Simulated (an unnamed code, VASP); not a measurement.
One calculation of GaP, two programs

File INCAR:

```
  ALGO = Normal
  EDIFF = 1E-6
  EDIFFG = -0.005
  ENCUT = 600
  GGA = PS
  IBRION = 2
  ISIF = 3
  ISMEAR = 0
  LASPH = T
  LCHARG = F
  LREAL = F
  LWAVE = F
  NELM = 100
  NSW = 70
  PREC = Accurate
  SIGMA = 0.02
```

KPOINTS

```
k-points
0
Gamma
  9 9 4
```

The input POSCAR:

```
GaP
1.0
    3.8811119898      0.0000000000      0.0000000000
   -1.9405559949      3.3611415781      0.0000000000
    0.0000000000      0.0000000000      6.3936801243
Ga P
2 2
Direct
    0.6666666667      0.3333333333      0.4999502994
    0.3333333333      0.6666666667     -0.0000497006
    0.6666666667      0.3333333333      0.8740497006
    0.3333333333      0.6666666667      0.3740497006
```

Input for the unnamed code:

```yaml
crystal:
  lattice:
    - [3.8811119898, 0.0, 0.0]
    - [-1.9405559949, 3.3611415781, 0.0]
    - [0.0, 0.0, 6.3936801243]
  atoms:
    - { symbol: Ga, position: [0.6666666667, 0.3333333333, 0.4999502994] }
    - { symbol: Ga, position: [0.3333333333, 0.6666666667, -4.97006e-05] }
    - { symbol: P, position: [0.6666666667, 0.3333333333, 0.8740497006] }
    - { symbol: P, position: [0.3333333333, 0.6666666667, 0.3740497006] }
basis:
  ecutwfc: 420
kpoints:
  mp_grid: { grid: [9, 9, 4] }
hamiltonian:
  xc: pbesol
scf:
  occupations: { method: gaussian, width: 0.02 }
output:
  forces: true
  stress: true
  eigenvalues: true
relax:
  adjacent_minimum: "off"
  f_tol: 0.005
  max_steps: 50
  cell: { stress_tol: 0.05 }
```

Alike in both runs: task relaxation of cell and atoms; functional PBEsol; k mesh 9 × 9 × 4; occupations gaussian, width 0.02 eV; no spin polarisation.

```csv
,VASP,unnamed code
version,VASP 6.6.1,unnamed code
potentials or method,"VASP PAW PBE potentials, release 64 (Ga_d, P)","scalar-relativistic, plane waves, PAW"
plane-wave cutoff (eV),600,420
valence electrons in the cell,36,36
```

The unnamed code gave:

```
gap on the k mesh at the Fermi level, each at its own relaxed structure (eV) : 1.29
relaxed volume (Å³/atom)                                                     : 20.10
relaxed cell length with the largest relative difference (Å)                 : 6.318
energy change over the relaxation (meV/atom)                                 : -7
```

Question: What did VASP give for the same quantities?

Answer: gap on the k mesh at the Fermi level, each at its own relaxed structure (eV): 1.29; relaxed volume (Å³/atom): 20.09; relaxed cell length with the largest relative difference (Å): 6.315; energy change over the relaxation (meV/atom): -7.

Caveats: the PAW data sets were made with another functional, which shifts forces and pressure a little (VASP); an odd mesh through Γ misses points on the zone boundary, where band edges often lie. As with any semilocal functional, this PBEsol gap is likely too small.

How long it took:

|  | unnamed code | VASP |
| --- | --- | --- |
| wall time | 8.3 s | not given |
| run on | 2 threads | 1 core |
| processor | AMD EPYC 9R45 (Zen 5) | Intel Xeon Platinum 8375C (Ice Lake) |
| launch command | `dft run input.yaml --threads 2 --pin off --max-ram 5120MiB --backend cpu --events-out ev --progress --plain --runs-dir out` | `mpirun -np 1 vasp_std > vasp.out` |

Each time is that of a single run on a shared host, so it is rough. The unnamed code's time covers its whole relaxation, of 5 steps. The unnamed code was a development build.
